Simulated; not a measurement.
**Review of an SCF result for LaCoO₃**

We look at LaCoO₃: an experimental structure (space group Pm-3m, primitive cell doubled), with 10 atoms per cell. Source: COD entry 4124852; the sample's temperature and pressure aren't taken into account, and it need not be the stable phase.

All numbers below come from an electronic-structure code, DFT, PBE, PAW, plane waves, scalar-relativistic.

```yaml
crystal:
  lattice:
    - [7.64, 0.0, 0.0]
    - [0.0, 3.82, 0.0]
    - [0.0, 0.0, 3.82]
  atoms:
    - { symbol: La, position: [0.0, 0.0, 0.0] }
    - { symbol: La, position: [0.5, 0.0, 0.0] }
    - { symbol: Co, position: [0.25, 0.5, 0.5], spin: 1.5 }
    - { symbol: Co, position: [0.75, 0.5, 0.5], spin: -1.5 }
    - { symbol: O, position: [0.25, 0.5, 0.0] }
    - { symbol: O, position: [0.75, 0.5, 0.0] }
    - { symbol: O, position: [0.0, 0.5, 0.5] }
    - { symbol: O, position: [0.5, 0.5, 0.5] }
    - { symbol: O, position: [0.25, 0.0, 0.5] }
    - { symbol: O, position: [0.75, 0.0, 0.5] }
magnetization:
  spin_polarized: true
hamiltonian:
  xc: pbe
  pseudopotentials: { kind: paw }
basis:
  ecutwfc: 420
kpoints:
  mp_grid: { grid: [3, 5, 5] }
scf:
  occupations: { method: fermi_dirac, width: 0.02 }
  lower_state_search: "off"
output:
  forces: true
  stress: true
```

Command:
```sh
dft run input.yaml --threads 4 --pin off --max-ram 9216MiB --backend cpu --events-out ev --progress --plain --runs-dir out
```

Time: 2.8 s on 4 threads of Arm Neoverse V2, with other jobs on the host, peak memory 0.55 GiB.

The end of the output:

```
SCF converged after 17 iterations
Magnetization: 0.0000 μB (46.0000 up, 46.0000 down)
Absolute magnetization: 2.0231 μB (∫|ρ↑−ρ↓|, with the PAW one-centre terms)
Spin contamination: 0.8071 ħ² per cell (⟨S²⟩ above its minimum at these occupations)
Per-site moments (μB) at R_I (Å): [(-1.4366e-17, 1.1142), (-7.4367e-18, 1.1142), (0.8321, 0.7878), (-0.8321, 0.7878), (0.0182, 0.7878), (-0.0182, 0.7878), (-7.6369e-18, 0.7878), (-4.7808e-17, 0.7878), (0.0182, 0.7878), (-0.0182, 0.7878)]
Free energy (F): -26164.032003 eV
Harris-Foulkes:  -26164.032003 eV  (|F-HF|=1.08e-8)
Internal energy: -26164.021222 eV  (E = F + TS)
E sigma→0 (E₀):  -26164.026612 eV
Entropy (-TS):   -0.010781 eV (-1.078 meV/atom)
Fermi energy:    13.999397 eV
--- Forces (eV/Å), atoms counted from 1 ---
  atom   1  La     0.00000000    -0.00000000     0.00000000
  atom   2  La    -0.00000000     0.00000000     0.00000000
  atom   3  Co    -0.00000000     0.00000000     0.00000000
  atom   4  Co     0.00000000     0.00000000     0.00000000
  atom   5  O     -0.00000000     0.00000000     0.00000000
  atom   6  O     -0.00000000     0.00000000     0.00000000
  atom   7  O      0.00000000    -0.00000000     0.00000000
  atom   8  O     -0.00000000     0.00000000     0.00000000
  atom   9  O      0.00000000     0.00000000     0.00000000
  atom  10  O      0.00000000     0.00000000     0.00000000
--- Stress (GPa, compression-positive) ---
        2.043392      -0.000000       0.000000
       -0.000000       0.085037       0.000000
        0.000000       0.000000       0.085037
  P = ⅓ Tr σ = 0.7378 GPa (7.378 kbar)
```

The mesh is too coarse to rank close states of a metal with certainty: differences of some tens of meV/atom may change, at times in sign.

A semilocal functional without U tends to delocalise d and f electrons, and can give a metal where the real compound is an insulator.

Site moments are taken inside atomic spheres and don't add up to the total.

Problem. Has the SCF ended in the lowest solution? If not, by how much is it too high?

Solution. No, on this mesh. A state 7.4 meV/atom (0.074 eV per cell) lower exists in this cell: ferromagnetic, site moments Co3 0.93, Co4 0.93 μB, total 2.05 μB per cell, no gap on the k-mesh. It was reached from: parallel moments, default search for lower states [Co3 3.00, Co4 3.00 μB]; parallel moments, Broyden mixing, no switch to direct minimisation [Co3 3.00, Co4 3.00 μB]. This multiple of the primitive cell fits some opposed orders; other multiples fit others. “Lowest” means lowest among the runs made in this cell.
